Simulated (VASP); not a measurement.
# GaP (R-3m) in VASP: reference runs

Reference runs on GaP: the cell as given and a disturbed copy.

All numbers are computed with VASP 6.6.1; they aren't measurements. Logs are shortened: lines on timing, memory, paths and dates and some standing lists are left out, and cuts for length are marked.

## Step 1: The structure

Symmetry: R-3m, No. 166, trigonal system. Conventional cell: a = 3.886 Å, b = 3.886 Å, c = 19.292 Å, α = 90.00°, β = 90.00°, γ = 120.00°. Ga (site symmetry 3m) is surrounded by 3 P at 2.40 Å and 1 Ga at 2.49 Å. P (site symmetry 3m) is surrounded by 1 P at 2.21 Å and 3 Ga at 2.40 Å.

Measurements of this composition are mostly on another form, of space group No. 216.

## Step 2: Single point, PBE (atoms moved at random, drawn with an rms of 0.05 Å)

File INCAR:

```
SYSTEM = GaP
PREC     = Accurate       ! precision mode
ENCUT    = 520            ! plane-wave cutoff, eV
EDIFF    = 1E-7           ! SCF threshold, eV
ISMEAR   = -1             ! smearing method
SIGMA    = 0.05           ! smearing width, eV
LREAL    = .FALSE.        ! projectors in reciprocal space
LASPH    = .TRUE.         ! aspherical terms in the spheres
NELM     = 100            ! most SCF steps
ALGO     = Normal         ! electronic algorithm
ISIF     = 2              ! what is computed and relaxed
LWAVE    = .FALSE.        ! write WAVECAR
LCHARG   = .FALSE.        ! write CHGCAR
GGA      = PE             ! functional
NBANDS   = 26             ! bands
```

File KPOINTS:

```
Automatic mesh
0
G
  8 8 8
  0 0 0
```

File POSCAR:

```
GaP
1.0
    1.9430151755      1.1218003346      6.4308101003
   -1.9430151755      1.1218003346      6.4308101003
    0.0000000000     -2.2436006692      6.4308101003
Ga P
2 2
Direct
    0.5515690000      0.5688090000      0.5732890000
    0.4212720000      0.4265570000      0.4470930000
    0.9365920000      0.9505310000      0.9357120000
    0.0530320000      0.0604160000      0.0600000000
```

Potentials or basis: VASP PAW PBE potentials, release 64 (Ga_d, P).

On the command line:

```sh
cat potpaw_PBE.64/Ga_d/POTCAR potpaw_PBE.64/P/POTCAR > POTCAR
mpirun -np 1 vasp_std > vasp.out
```

OUTCAR:

```text
SYSTEM = GaP
   PREC = Accurate
   ENCUT = 520
   EDIFF = 1E-7
   ISMEAR = -1
   LREAL = .FALSE.
   LASPH = .TRUE.
   NELM = 100
   ISIF = 2
   GGA = PE

 ion  position               nearest neighbor table
   1  0.552  0.569  0.573-   3 2.37   3 2.38   3 2.44   2 2.56
   2  0.421  0.427  0.447-   4 2.33   4 2.39   4 2.40   1 2.56
   3  0.937  0.951  0.936-   4 2.25   1 2.37   1 2.38   1 2.44
   4  0.053  0.060  0.060-   3 2.25   2 2.33   2 2.39   2 2.40

  LATTYP: Found a trigonal (rhomboedric) cell.
 ALAT       =     6.8109516596
 COS(alpha) =     0.8372328403

  Lattice vectors:

 A1 = (   1.9430151755,   1.1218003346,   6.4308101003)
 A2 = (  -1.9430151755,   1.1218003346,   6.4308101003)
 A3 = (   0.0000000000,  -2.2436006692,   6.4308101003)

Analysis of symmetry for initial positions (statically):
=====================================================================
 Subroutine PRICEL returns:
 Original cell was already a primitive cell.

 Routine SETGRP: Setting up the symmetry group for a
 trigonal (rhombohedral) supercell.

 Subroutine GETGRP returns: Found  1 space group operations
 (whereof  1 operations were pure point group operations)
 out of a pool of 12 trial point group operations.

The static configuration has the point symmetry C_1 .

Analysis of symmetry for dynamics (positions and initial velocities):
=====================================================================
 Subroutine PRICEL returns:
 Original cell was already a primitive cell.

 Routine SETGRP: Setting up the symmetry group for a
 trigonal (rhombohedral) supercell.

 Subroutine GETGRP returns: Found  1 space group operations
 (whereof  1 operations were pure point group operations)
 out of a pool of 12 trial point group operations.

The dynamic configuration has the point symmetry C_1 .

 Subroutine INISYM returns: Found  1 space group operations
 (whereof  1 operations are pure point group operations),
 and found     1 'primitive' translations

----------------------------------------------------------------------------------------

                                     Primitive cell

  volume of cell :      84.1025

  direct lattice vectors                    reciprocal lattice vectors
     1.943015176  1.121800335  6.430810100     0.257332010  0.148570705  0.051833801
    -1.943015176  1.121800335  6.430810100    -0.257332010  0.148570705  0.051833801
     0.000000000 -2.243600669  6.430810100     0.000000000 -0.297141410  0.051833801

  length of vectors
     6.810951660  6.810951660  6.810951660     0.301628514  0.301628514  0.301628514

  position of ions in fractional coordinates (direct lattice)
     0.551569000  0.568809000  0.573289000
     0.421272000  0.426557000  0.447093000
     0.936592000  0.950531000  0.935712000
     0.053032000  0.060416000  0.060000000

  ion indices of the primitive-cell ions
   primitive index   ion index
                 1           1
                 2           2
                 3           3
                 4           4

----------------------------------------------------------------------------------------

 KPOINTS: Automatic mesh

Automatic generation of k-mesh.
 Grid dimensions read from file:
 generate k-points for:    8    8    8

 Generating k-lattice:

  Cartesian coordinates                     Fractional coordinates (reciprocal lattice)
     0.032166501  0.018571338  0.006479225     0.125000000 -0.000000000  0.000000000
    -0.032166501  0.018571338  0.006479225    -0.000000000  0.125000000  0.000000000
     0.000000000 -0.037142676  0.006479225     0.000000000  0.000000000  0.125000000

  Length of vectors
     0.037703564  0.037703564  0.037703564

  Shift w.r.t. Gamma in fractional coordinates (k-lattice)
     0.000000000  0.000000000  0.000000000

 Subroutine IBZKPT returns following result:
 ===========================================

 Found    260 irreducible k-points:

 Following reciprocal coordinates:
            Coordinates               Weight
  0.000000  0.000000  0.000000      1.000000
  0.125000  0.000000  0.000000      2.000000
  0.000000  0.125000  0.000000      2.000000
  0.000000  0.000000  0.125000      2.000000
  0.250000  0.000000  0.000000      2.000000
  0.000000  0.250000  0.000000      2.000000
[... 16 lines left out ...]
  0.375000  0.125000  0.000000      2.000000
 -0.375000 -0.000000 -0.125000      2.000000
 [... further k-points ...]
   k-points           NKPTS =    260   k-points in BZ     NKDIM =    260   number of bands    NBANDS=     26
   number of dos      NEDOS =    301   number of ions     NIONS =      4
   total plane-waves  NPLWV = 157464
   dimension x,y,z NGX =    54 NGY =   54 NGZ =   54
   dimension x,y,z NGXF=   108 NGYF=  108 NGZF=  108
   ions per type =               2   2
   NGX,Y,Z   is equivalent  to a cutoff of  13.18, 13.18, 13.18 a.u.
   NGXF,Y,Z  is equivalent  to a cutoff of  26.36, 26.36, 26.36 a.u.
 SYSTEM =  GaP
   PREC   = accura    normal or accurate (medium, high low for compatibility)
   ISTART =      0    job   : 0-new  1-cont  2-samecut
   ICHARG =      2    charge: 1-file 2-atom 10-const
   ISPIN  =      1    spin polarized calculation?
   LNONCOLLINEAR =      F non collinear calculations
   LSORBIT =      F    spin-orbit coupling
   LASPH  =      T    aspherical Exc in radial PAW
   ENCUT  =  520.0 eV  38.22 Ry    6.18 a.u.  12.66 12.66 12.66*2*pi/ulx,y,z
   NELM   =    100;   NELMIN=  2; NELMDL= -5     # of ELM steps
   EDIFF  = 0.1E-06   stopping-criterion for ELM
   LREAL  =      F    real-space projection
   EDIFFG = 0.1E-05   stopping-criterion for IOM
   NSW    =      0    number of steps for IOM
   IBRION =     -1    ionic relax: 0-MD 1-quasi-New 2-CG
[... 8 lines left out ...]
   EMIN   =  10.00;   EMAX   =-10.00  energy-range for DOS
   EFERMI =   0.00;   METHOD = LEGACY
   ISMEAR =    -1;   SIGMA  =   0.05  broadening in eV -4-tet -1-fermi 0-gaus
   EFERMI_NEDOS =   21; number of points for ismear=-14 and -15
   IALGO  =     38    algorithm
   IMIX   =      4    mixing-type and parameters
     AMIX     =   0.40;   BMIX     =  1.00
     AMIX_MAG =   1.60;   BMIX_MAG =  1.00
  volume/ion in A,a.u.               =      21.03       141.89
  Fermi-wavevector in a.u.,A,eV,Ry     =   1.233785  2.331515 20.711129  1.522225
  Thomas-Fermi vector in A             =   2.368501
   LORBIT       =      0    0 simple, 1 ext, 2 COOP (PROOUT), +10 PAW based schemes
   GGA     = PE    functional components
   LHFCALC =     F    Hartree Fock is set to
   AEXX    =    0.0000 exact exchange contribution
   IVDW    =     0    specifies the selected vdW correction
   LEPSILON=     F    determine dielectric tensor
   LRPA    =     F    only Hartree local field effects (RPA)
 non-spin polarized calculation
  energy-cutoff  :      520.00
  volume of cell :       84.10
 maximum number of plane-waves:      2280
 NGX is ok and might be reduce to    54
   NGX = 25   NGY = 25   NGZ = 25

 number of electron      36.0000006 magnetization

 Free energy of the ion-electron system (eV)
  ---------------------------------------------------
  ext. energy  EPLUGINS =         0.00000000
  ---------------------------------------------------
  free energy    TOTEN  =       -17.67872847 eV

  energy without entropy =      -17.67872658  energy(sigma->0) =      -17.67872753

 E-fermi :   5.0423     XC(G=0):  -9.6678

 val. band max:        4.6477616965   @ k =   0.0000   0.0000   0.0000
 cond. band min:       5.4816874260   @ k =   0.5000   0.0000   0.5000
 fundamental gap:      0.8339257295
 Fermi energy:         5.0422721793

 k-point     1 :       0.0000    0.0000    0.0000
  band No.  band energies     occupation
      1     -10.1188      2.00000
      2     -10.0522      2.00000
      3     -10.0434      2.00000
      4      -9.9843      2.00000
      5      -9.9802      2.00000
      6      -9.9391      2.00000
[... 18 lines left out ...]
     25       8.9807      0.00000
     26      12.7040      0.00000

 k-point     2 :       0.1250    0.0000    0.0000
  band No.  band energies     occupation
      1     -10.1189      2.00000
      2     -10.0567      2.00000
      3     -10.0427      2.00000
      4      -9.9953      2.00000
      5      -9.9786      2.00000
      6      -9.9451      2.00000
[... 18 lines left out ...]
     25       9.4584      0.00000
     26      12.6114      0.00000

 k-point     3 :       0.0000    0.1250    0.0000
  band No.  band energies     occupation
      1     -10.1188      2.00000
      2     -10.0568      2.00000
      3     -10.0429      2.00000
      4      -9.9948      2.00000
      5      -9.9791      2.00000
      6      -9.9456      2.00000
[... 18 lines left out ...]
     25       9.4767      0.00000
     26      12.6218      0.00000

 k-point     4 :       0.0000    0.0000    0.1250
  band No.  band energies     occupation
      1     -10.1188      2.00000
      2     -10.0613      2.00000
      3     -10.0376      2.00000
      4      -9.9912      2.00000
      5      -9.9822      2.00000
      6      -9.9441      2.00000
[... 18 lines left out ...]
     25       9.5044      0.00000
     26      12.5894      0.00000

 k-point     5 :       0.2500    0.0000    0.0000
  band No.  band energies     occupation
      1     -10.1274      2.00000
      2     -10.0698      2.00000
      3     -10.0312      2.00000
      4     -10.0176      2.00000
      5      -9.9741      2.00000
      6      -9.9563      2.00000
[... 18 lines left out ...]
     25      10.7456      0.00000
     26      11.7273      0.00000

 k-point     6 :       0.0000    0.2500    0.0000
  band No.  band energies     occupation
      1     -10.1271      2.00000
      2     -10.0698      2.00000
      3     -10.0315      2.00000
      4     -10.0174      2.00000
      5      -9.9744      2.00000
      6      -9.9568      2.00000
[... 427 lines left out ...]
 k-point    21 :       0.1250   -0.0000    0.2500
  band No.  band energies     occupation
      1     -10.1223      2.00000
      2     -10.0699      2.00000
      3     -10.0312      2.00000
      4     -10.0071      2.00000
      5      -9.9798      2.00000
      6      -9.9532      2.00000
[... 18 lines left out ...]
     25      10.7337      0.00000
     26      11.6338      0.00000

 k-point    22 :       0.0000   -0.1250   -0.2500
  band No.  band energies     occupation
      1     -10.1229      2.00000
      2     -10.0696      2.00000
      3     -10.0307      2.00000
      4     -10.0080      2.00000
      5      -9.9791      2.00000
      6      -9.9524      2.00000
[... 18 lines left out ...]
     25      10.7189      0.00000
     26      11.6334      0.00000

 k-point    23 :       0.3750    0.1250    0.0000
  band No.  band energies     occupation
      1     -10.1368      2.00000
      2     -10.0743      2.00000
      3     -10.0299      2.00000
      4     -10.0186      2.00000
      5      -9.9753      2.00000
      6      -9.9597      2.00000
[... 18 lines left out ...]
     25      10.3768      0.00000
     26      12.1566      0.00000

 k-point    24 :      -0.3750   -0.0000   -0.1250
  band No.  band energies     occupation
      1     -10.1347      2.00000
      2     -10.0735      2.00000
      3     -10.0320      2.00000
      4     -10.0232      2.00000
      5      -9.9739      2.00000
      6      -9.9609      2.00000
[... 18 lines left out ...]
     25      10.3904      0.00000
     26      12.1845      0.00000

 [... further k-points ...]

------------------------ aborting loop because EDIFF is reached ----------------------------------------

  FORCE on cell =-STRESS in cart. coord.  units (eV):
  Direction    XX          YY          ZZ          XY          YZ          ZX
  --------------------------------------------------------------------------------------
  -------------------------------------------------------------------------------------
  Total        0.4628239      0.5090606     -0.7250717      0.0483654      0.0508379     -0.0479523
  in kB        8.8169348      9.6977596    -13.8128358      0.9213752      0.9684772     -0.9135056
  external PRESSURE =       1.5672862 kB  Pullay stress =       0.0000000 kB

 VOLUME and BASIS-vectors are now :
 -----------------------------------------------------------------------------
  energy-cutoff  :      520.00
  volume of cell :       84.10
      direct lattice vectors                 reciprocal lattice vectors
     1.943015176  1.121800335  6.430810100     0.257332010  0.148570705  0.051833801
    -1.943015176  1.121800335  6.430810100    -0.257332010  0.148570705  0.051833801
     0.000000000 -2.243600669  6.430810100     0.000000000 -0.297141410  0.051833801

 POSITION                                       TOTAL-FORCE (eV/Angst)
 -----------------------------------------------------------------------------------
     -0.03350     -0.02939     10.89165         0.067620      0.356803     -0.539287
     -0.01027     -0.05200      8.32740        -0.041943      0.419509      0.807835
     -0.02708      0.01761     18.15312        -0.049519     -0.388915      0.390391
     -0.01435     -0.00735      1.11541         0.023842     -0.387397     -0.658938
 -----------------------------------------------------------------------------------
    total drift:                               -0.000035     -0.000011      0.000624

  FREE ENERGIE OF THE ION-ELECTRON SYSTEM (eV)
  ---------------------------------------------------
  free  energy   TOTEN  =       -17.6787284733 eV

  energy  without entropy=      -17.6787265778  energy(sigma->0) =      -17.67872753
```

Run time: 14 min. Hardware: 1 thread of Intel Xeon 6975P-C (Granite Rapids), shared host; peak memory 0.72 GiB.

What came out:

```
Free energy            : -17.6787 eV
Pressure               : 0.2 GPa
Largest force          : 0.911 eV/Å
Band gap on the k mesh : 0.83 eV, indirect (least direct gap 0.98 eV)
```

Forces on the atoms (eV/Å):
```
Ga   0.068  0.357 -0.539
Ga  -0.042  0.420  0.808
P   -0.050 -0.389  0.390
P    0.024 -0.387 -0.659
```

Stress tensor (GPa, compression positive):
```
 0.88  0.09 -0.09
 0.09  0.97  0.10
-0.09  0.10 -1.38
```

A k mesh can miss the band edges.

## Step 3: Single point, PBE

File INCAR:

```
SYSTEM = GaP
ALGO     = Normal         ! electronic algorithm
EDIFF    = 1E-7           ! SCF threshold, eV
ENCUT    = 520            ! plane-wave cutoff, eV
GGA      = PE             ! functional
ISIF     = 2              ! what is computed and relaxed
ISMEAR   = -1             ! smearing method
LASPH    = .True.         ! aspherical terms in the spheres
LCHARG   = .False.        ! write CHGCAR
LREAL    = .False.        ! projectors in reciprocal space
LWAVE    = .False.        ! write WAVECAR
NBANDS   = 26             ! bands
NELM     = 100            ! most SCF steps
PREC     = Accurate       ! precision mode
SIGMA    = 0.05           ! smearing width, eV
```

File KPOINTS:

```
k-points
0
Gamma
  8 8 8
  0 0 0
```

File POSCAR:

```
GaP
1.0
    1.9430151755      1.1218003346      6.4308101003
   -1.9430151755      1.1218003346      6.4308101003
    0.0000000000     -2.2436006692      6.4308101003
Ga P
2 2
Direct
    0.5646280000      0.5646280000      0.5646280000
    0.4353720000      0.4353720000      0.4353720000
    0.9426110000      0.9426110000      0.9426110000
    0.0573890000      0.0573890000      0.0573890000
```

Potentials or basis: VASP PAW PBE potentials, release 64 (Ga_d, P).

On the command line:

```sh
cat potpaw_PBE.64/Ga_d/POTCAR potpaw_PBE.64/P/POTCAR > POTCAR
mpirun -np 1 vasp_std > vasp.out
```

Run time: 6.1 min. Hardware: 1 thread of Intel Xeon Platinum 8488C (Sapphire Rapids), shared host; peak memory 0.43 GiB.

The run converged. Its results:

| Item | Value |
| --- | --- |
| Free energy | -17.7368 eV |
| Pressure | 0.0 GPa |
| Largest force | 0.054 eV/Å |
| Band gap on the k mesh | 0.84 eV, indirect (least direct gap 1.13 eV) |

Forces on the atoms (eV/Å):
```
Ga   0.000  0.000 -0.054
Ga   0.000  0.000  0.054
P    0.000  0.000 -0.013
P    0.000  0.000  0.013
```

Stress tensor (GPa, compression positive):
```
-0.02  0.00  0.00
 0.00 -0.02  0.00
 0.00  0.00  0.09
```

Levels at points of the mesh, in eV from the valence-band top:
```csv
k point,band 15,band 16,band 17,band 18,band 19,band 20,band 21,band 22
"(0.00, 0.00, 0.00)",-1.79,-0.25,0.00,0.00,1.14,1.50,2.75,3.67
"(0.50, 0.00, 0.00)",-4.45,-2.82,-2.65,-1.73,1.63,2.72,3.63,4.49
"(0.50, 0.50, 0.00)",-3.78,-3.09,-1.20,-0.49,0.84,1.51,1.53,4.03
"(0.50, 0.50, 0.50)",-1.70,-1.70,-0.25,-0.25,1.13,2.36,3.86,3.86
```

A k mesh can miss the band edges. A hybrid or GW would open this gap; PBE tends to underestimate it.
